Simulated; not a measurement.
A run of the program is set up as follows.

Contents of input.yaml:

```yaml
crystal:
  lattice:
    - [4.63934027, 0.0, 0.0]
    - [0.0, 4.63934027, 0.0]
    - [0.0, 0.0, 4.63934027]
  atoms:
    - { symbol: Gd, position: [-0.008966, -0.002267, -0.001959], spin: 7.0 }
    - { symbol: In, position: [0.489774, 0.501473, -0.003811] }
    - { symbol: In, position: [0.003089, 0.496314, 0.499937] }
    - { symbol: In, position: [0.503791, -0.003338, 0.494899] }
hamiltonian:
  xc: pbesol
  pseudopotentials: { kind: paw }
magnetization:
  spin_polarized: true
kpoints:
  mp_grid: { grid: [6, 6, 6] }
scf:
  occupations: { method: fermi_dirac, width: 0.05 }
output:
  forces: true
  stress: true
  eigenvalues: true
  write_density: true
  write_potential: true
  elf: true
  volumetric_format: npy
```

Potentials or basis: built-in PAW.

Command:

```sh
$ dft run input.yaml --threads 2 --pin off --max-ram 5632MiB --backend cpu --events-out ev --progress --plain --runs-dir out
```

Estimate the net moment.

7.02 μB per cell.

Predict the pressure.

-2.0 GPa.

What does it give for the band gap on the k mesh?

None (metal or under the smearing width).

Estimate the site moments.

Gd +6.99; In -0.02 μB.

Forces in eV/Å, atoms in the order of the input:
```
Gd   0.141  0.030 -0.015
In   0.067 -0.065  0.015
In  -0.075  0.008 -0.036
In  -0.133  0.027  0.036
```

Caveat: spin-orbit coupling is left out, which moves the levels of the heavy elements; without U or exact exchange the f levels are misplaced, which can shift volumes; the PAW data sets come from PBE, with cores solved anew for the run's functional, which leaves a small shift of forces and pressure. The state reached can hang on the start; a lower one may exist.
